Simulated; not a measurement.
**CaF2 (Fluorite): the effect of functional**

The system is CaF2 (Fluorite).

```
Ca F
1.0
     0.00000    2.78456    2.78456
     2.78456    0.00000    2.78456
     2.78456    2.78456    0.00000
Ca F
1 2
Direct
  0.00000 0.00000 0.00000
  0.75000 0.75000 0.75000
  0.25000 0.25000 0.25000
```

The cell isn't the ideal one: volume scaled by 1.06.

Alike in all runs:

* Program: an electronic-structure code
* Task: single point
* Potentials or basis: all-electron LAPW, scalar-relativistic
* Basis error allowed: 0.002 eV/atom
* k mesh: 8 × 8 × 8
* Occupations: fermi-dirac, width 0.05 eV
* Spin: no spin polarisation

**Question.** One run gave: gap on the mesh 7.62 eV; pressure -5.4 GPa. Which functional did it use?
A. LDA
B. r2SCAN
C. PBEsol

**Answer.** B.

| functional | cutoff | gap on the mesh (eV) | pressure (GPa) |
| --- | --- | --- | --- |
| LDA | 230 eV (chosen from the basis error) | 6.58 | -10.0 |
| PBEsol | 231 eV (chosen from the basis error) | 6.78 | -5.8 |
| r2SCAN | 231 eV (chosen from the basis error) | 7.62 | -5.4 |

A k mesh can miss the band edges.

Runs at the PBE level aren't shown here.

Wall-clock times with 3 atoms in the input: LDA single point, 2.8 s; PBEsol single point, 2.9 s; r2SCAN single point, 3.7 s. They ran on 2 threads of Arm Neoverse V2. The times give a sense of scale, and aren't a controlled comparison. The hosts were shared, so the times are rough. The program was a development build.
